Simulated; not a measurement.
## NiS (Millerite) under changes of volume

One of the cells (14.022 Å³/atom); the others are scaled copies at fixed shape and fractional positions:

```
CELL_PARAMETERS angstrom
4.80950 2.77677 1.04997
-4.80950 2.77677 1.04997
0.00000 -5.55353 1.04997
ATOMIC_POSITIONS crystal
Ni 0.26362 0.00019 0.00019
Ni 0.00019 0.00019 0.26362
Ni 0.00019 0.26362 0.00019
S 0.39160 0.72880 0.72880
S 0.72880 0.72880 0.39160
S 0.72880 0.39160 0.72880
```

```yaml
Program: an electronic-structure code
Functional: PBEsol
Potentials_or_basis: all-electron LAPW, scalar-relativistic
Cutoff: 305 eV (chosen from the basis error)
Basis_error_allowed: 0.001 eV/atom
k_mesh: 9 × 9 × 9
Occupations: fermi-dirac, width 0.05 eV
Spin: collinear spin, ferromagnetic start
Starting_moments: "[1.0, 1.0, 1.0, 0.0, 0.0, 0.0] μB"
```

| volume (Å³/atom) | energy over the lowest point (meV/atom) | pressure (GPa) | largest force (eV/Å) |
| --- | --- | --- | --- |
| 13.181 | 0.00 | 0.5 | 0.221 |
| 13.461 | 2.02 | -2.7 | 0.128 |
| 13.742 | 9.25 | -5.4 | 0.121 |
| 14.022 | 21.06 | -7.9 | 0.181 |
| 14.303 | ? | ? | ? |
| 14.583 | 56.42 | -12.0 | 0.324 |
| 14.863 | 79.06 | -13.7 | 0.391 |

Q: What does the run at 14.303 Å³/atom give?

A: Energy over the lowest point 36.95 meV/atom; pressure -10.1 GPa; largest force 0.253 eV/Å.

Worked out: A Birch-Murnaghan fit of order 3 (a polynomial in V^(-2/3)) to the other rows has its minimum at 13.22 Å³/atom with B0 = V·E''(V) = 155 GPa and B' = 4.7 at fixed shape and positions, which overstates the stiffness. It gives 36.97 meV/atom at 14.303 Å³/atom, against the run's 36.95, and -dE/dV = -10.1 GPa, against -10.1.

Energies are extrapolated to zero smearing.

Caveats: the starting moments weren't kept.

Cost: 7 timed runs behind this (PBEsol single point; inputs of 6 atoms) took 2.3 to 2.6 min of wall time each (median 2.4 min), on 4 threads of Intel Xeon Platinum 8259CL (Skylake/Cascade Lake). Launch command: `dft run input.yaml --threads 4 --pin off --max-ram 14336MiB --backend cpu --events-out ev --progress --plain --runs-dir out`. The hosts were shared, so the times are rough. The program was a development build.
